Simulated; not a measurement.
The system is YbP.

```
Yb P
1.0
     0.00000    2.77575    2.77575
     2.77575    0.00000    2.77575
     2.77575    2.77575    0.00000
Yb P
1 1
Cartesian
  2.7757 2.7757 2.7757
  0.0000 0.0000 0.0000
```

Base run:

```yaml
Program: an electronic-structure code
Functional: revPBE
Potentials_or_basis: built-in PAW
Cutoff: "420 eV (not typed: the program's choice for these potentials)"
k_mesh: 8 × 8 × 8
Occupations: fermi-dirac, width 0.05 eV
Spin: collinear spin, ferromagnetic start
Starting_moments: "[1.0, 0.0] μB"
```

Its results: band gap on the k mesh none (metal or under the smearing width); pressure 4.3 GPa; net moment 0.00 μB per cell.

Q: The run is repeated on the same cell with these changes: functional from revPBE to HSE06; k mesh from 8 × 8 × 8 to 4 × 4 × 4. What comes out?

A: Band gap on the k mesh none (metal or under the smearing width); pressure 5.4 GPa; net moment 0.17 μB per cell; site moments Yb +0.11; P +0.04 μB.

Several settings changed at once, so the effect can't be laid on one alone.

Caveats: some runs use coarse meshes; spin-orbit coupling is left out, which moves the levels of the heavy elements; the PAW data sets come from PBE, with cores solved anew for the run's functional, which leaves a small shift of forces and pressure; without U or exact exchange the f levels are misplaced, which can shift volumes (some runs); the starting moments weren't kept (some runs); the magnetic or orbital state may not be the lowest (some runs); the thresholds are loose for stress (some runs).

Wall time of the runs with 2 atoms in the input: revPBE band structure, 7 s; HSE06 band structure, 3.5 min. They ran on 2 threads of Arm Neoverse V1. Launch command: `dft run input.yaml --threads 2 --pin off --max-ram 5632MiB --backend cpu --events-out ev --progress --plain --runs-dir out`. This isn't a like-for-like benchmark. The hosts were shared with other jobs. The program was a development build.
